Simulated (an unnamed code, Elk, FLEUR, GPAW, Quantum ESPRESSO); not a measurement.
Equation of state of SnSe under PBEsol

```yaml
crystal:
  lattice:
    - [0.00000, 3.01000, 3.01000]
    - [3.01000, 0.00000, 3.01000]
    - [3.01000, 3.01000, 0.00000]
  atoms:
    - { symbol: Sn, position: [0.00000, 0.00000, 0.00000] }
    - { symbol: Se, position: [0.50000, 0.50000, 0.50000] }
```

Measurements of this composition are mostly on another form, of space group No. 62.

The cell was scaled at fixed shape and fractions and run with the unnamed code, all-electron LAPW, scalar-relativistic; PBEsol, k mesh 8 × 8 × 8 on the cell of 2 atoms, fermi-dirac occupations of 0.05 eV, no spin polarisation, no spin-orbit coupling. Energies are those that the program minimises, any entropy of the smearing included.

```tsv
V (Å³/atom)	energy over the lowest row (meV/atom)
25.6346	2.76
26.1801	0.00
26.7255	1.29
27.2709	?
27.8163	14.36
28.3617	25.42
28.9072	39.08
```

Task: Fit the third-order Birch-Murnaghan form, give V0, B0 and B′, and predict the energy left open.

Result: With y = (V0/V)^(2/3), E = E0 + (9 V0 B0/16) [(y - 1)³ B′ + (y - 1)² (6 - 4y)]. Least squares through the rows shown give V0 = 26.2698 Å³/atom, E0 = -0.05 meV, B0 = 56.20 GPa (1 eV/Å³ = 160.218 GPa) and B′ = 4.36, with a largest miss of 0.01 meV. At V = 27.2709 the form with these constants gives 6.21 meV; the run gave 6.21 meV an atom. Other set-ups at this level, from all their volumes (Å³/atom, GPa): Elk, all-electron APW+lo, large basis: V0 26.270, B0 56.08; FLEUR, all-electron, FLAPW: V0 26.277, B0 55.98; GPAW, PAW data sets generated for this functional: V0 26.194, B0 56.5; Quantum ESPRESSO, PseudoDojo 0.4.1 SR PBEsol standard: V0 26.284, B0 56.35.

Wall-clock times with 2 atoms in the input, where recorded: PBEsol equation of state in the unnamed code, 59 s on one thread. The times give a sense of scale. The hosts were shared, so the times are rough. The unnamed code was a development build. The version of Quantum ESPRESSO was 7.5.
